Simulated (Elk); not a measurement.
## Momentum density of MoS$_{2}$ (P6_3/mmc)

```xyz
6
Lattice="3.1690 0.0000 0.0000 -1.5845 2.7444 0.0000 0.0000 0.0000 12.3240" Properties=species:S:1:pos:R:3 pbc="T T T"
Mo    0.0000    1.8296    3.0810
Mo    1.5845    0.9148    9.2430
S     0.0000    1.8296    7.6779
S     1.5845    0.9148    1.5159
S     0.0000    1.8296   10.8081
S     1.5845    0.9148    4.6461
```

The conventional cell has a = 3.169 Å, b = 3.169 Å, c = 12.324 Å, α = 90.00°, β = 90.00°, γ = 120.00°. Around Mo (atom 1) lie 6 S at 2.41 Å. Around S (atom 3) lie 3 Mo at 2.41 Å.

Unless marked otherwise, the numbers come from PBEsol, all-electron APW+lo in Elk 11.2.3 with local patches, scalar-relativistic. k mesh 8×8×2, Fermi-Dirac smearing of 0.027 eV, RKmax 7.5. Cell and positions are as listed in the database, not relaxed.

The momentum density of the 52 electrons in bands (cores left out) is summed up to 8 bohr⁻¹ and integrated over planes: J(p) = ∬ ρ(p) d²p⊥, in electrons a cell per bohr⁻¹, impulse approximation, no correlation correction.

Q: What are the directional profiles (Cartesian directions)?

A: 

```csv
p (bohr⁻¹),J[x],J[y],J[z]
0.00,24.446,24.052,24.284
0.25,22.927,23.011,23.104
0.50,20.128,20.200,19.923
0.75,15.875,15.803,15.645
1.00,10.674,10.709,10.731
1.25,6.350,6.303,6.350
1.50,3.762,3.737,3.909
1.75,2.362,2.472,2.505
2.00,1.715,1.696,1.659
2.25,1.222,1.167,1.158
2.50,0.826,0.843,0.830
2.75,0.590,0.617,0.622
3.00,0.496,0.493,0.490
3.25,0.410,0.406,0.408
3.50,0.344,0.346,0.344
3.75,0.303,0.302,0.298
4.00,0.267,0.266,0.268
```

Q: How many electrons have |p| along the first direction under 4 bohr⁻¹, and how large is the anisotropy?

A: Twice the area under J[x] is 50.17 (the cutoff trims the planes, and the coarse grid in p adds an error of a per cent or so) of 52; the rest lies at higher momentum, in the tails that orthogonality to the cores and any tightly bound shells give, or beyond the cutoff. Against J[x], the largest difference is J[y] − J[x] near p = 0.00, -0.394, or -1.6 % of J(0).

Keep in mind: this read-out of Elk was held against a second program or published values on a few crystals only.

Run time: the Elk run behind this (6 atoms in its input) took 5.8 min of wall time on 2 threads of Arm Neoverse V1. Command: `OMP_NUM_THREADS=2 elk`. The host was shared with other jobs.
